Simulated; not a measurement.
Crystal: CuO.

```xyz
4
Lattice="2.3056 -1.7296 0.0728 2.3158 1.7435 0.0481 -0.7081 -0.0390 5.1291" Properties=species:S:1:pos:R:3 pbc="T T T"
Cu    1.1008    0.8093    0.3341
Cu    1.1067   -0.5643    2.4735
O     1.8111   -0.4788    1.4095
O     1.8512    0.1962    3.6580
```

The cell isn't the ideal one: all atoms moved at random, sigma 0.25 Å a component, cell strained at random, sigma 0.03.

Base run:

* Program: an electronic-structure code
* Functional: PBE
* Potentials or basis: built-in PAW
* Cutoff: 420 eV (not typed: the program's choice for these potentials)
* k mesh: 10 × 10 × 5
* Occupations: fermi-dirac, width 0.05 eV
* Spin: no spin polarisation
* Hubbard terms: Cu d U = 8 eV

Its results: band gap on the k mesh none (metal or under the smearing width); pressure 101.7 GPa; largest force 43.078 eV/Å.

Question: The run is repeated on the same cell with these changes: hubbard terms from Cu d U = 8 eV to Cu d U = 5 eV. What comes out?

Answer: Band gap on the k mesh none (metal or under the smearing width); pressure 99.8 GPa; largest force 42.717 eV/Å.

Caveats: the cell as given lies far from equilibrium; the run has no spin polarisation; U without spin polarisation on a metal has little footing; forces of over 1 eV/Å show positions far from the minimum, so gaps and moduli don't describe the material at rest.

Of two timed runs behind this (PBE+U band structure; inputs of 4 atoms), the shorter needed 36 s of wall time and the longer 40 s, on 2 threads of Intel Xeon Platinum 8259CL (Skylake/Cascade Lake). Launch command: `dft run input.yaml --threads 2 --pin off --max-ram 5632MiB --backend cpu --events-out ev --progress --plain --runs-dir out`. The hosts were shared with other jobs. The program was a development build.
